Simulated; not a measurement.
**Sr2CuO3 under changes of volume**

One of the cells (14.415 Å³/atom); the others are scaled copies at fixed shape and fractional positions:

```
Sr Cu O
1.0
    -1.74250    1.95600    6.34400
     1.74250   -1.95600    6.34400
     1.74250    1.95600   -6.34400
Sr Cu O
2 1 3
Direct
  0.85240 0.35240 0.50000
  0.14760 0.64760 0.50000
  0.50000 0.00000 0.50000
  0.00000 0.00000 0.00000
  0.65400 0.15400 0.50000
  0.34600 0.84600 0.50000
```

```yaml
Program: an electronic-structure code
Functional: PBEsol
Potentials_or_basis: all-electron LAPW, scalar-relativistic
Cutoff: 438 eV (chosen from the basis error)
Basis_error_allowed: 0.001 eV/atom
k_mesh: 10 × 10 × 10
Occupations: fermi-dirac, width 0.05 eV
Spin: no spin polarisation
```

```csv
volume (Å³/atom),energy over the lowest point (meV/atom),pressure (GPa),largest force (eV/Å)
13.550,9.90,5.5,0.219
13.838,2.55,2.7,0.128
14.127,0.00,0.2,0.136
14.415,1.72,-2.1,0.163
14.703,7.27,-4.1,0.189
14.992,?,?,?
15.280,28.22,-7.4,0.235
```

**Question.** What does the run at 14.992 Å³/atom give?

**Answer.** Energy over the lowest point 16.22 meV/atom; pressure -5.8 GPa; largest force 0.213 eV/Å.

Worked out: A Birch-Murnaghan fit of order 3 (a polynomial in V^(-2/3)) to the other rows has its minimum at 14.15 Å³/atom with B0 = V·E''(V) = 116 GPa and B' = 4.6 at fixed shape and positions, which overstates the stiffness. It gives 16.24 meV/atom at 14.992 Å³/atom, against the run's 16.22, and -dE/dV = -5.9 GPa, against -5.8.

Energies are extrapolated to zero smearing.

Caveats: an odd number of electrons without spin polarisation forces a metal; a magnetic or distorted state may lie lower; the run has no spin polarisation.

Time and hardware: 7 timed runs behind this (PBEsol single point; inputs of 6 atoms) needed 2.3 to 2.5 min of wall time each (median 2.4 min), on 4 threads of Arm Neoverse V2. Launch command: `dft run input.yaml --threads 4 --pin off --max-ram 12288MiB --backend cpu --events-out ev --progress --plain --runs-dir out`. The hosts were shared, so the times are rough. The program was a development build.
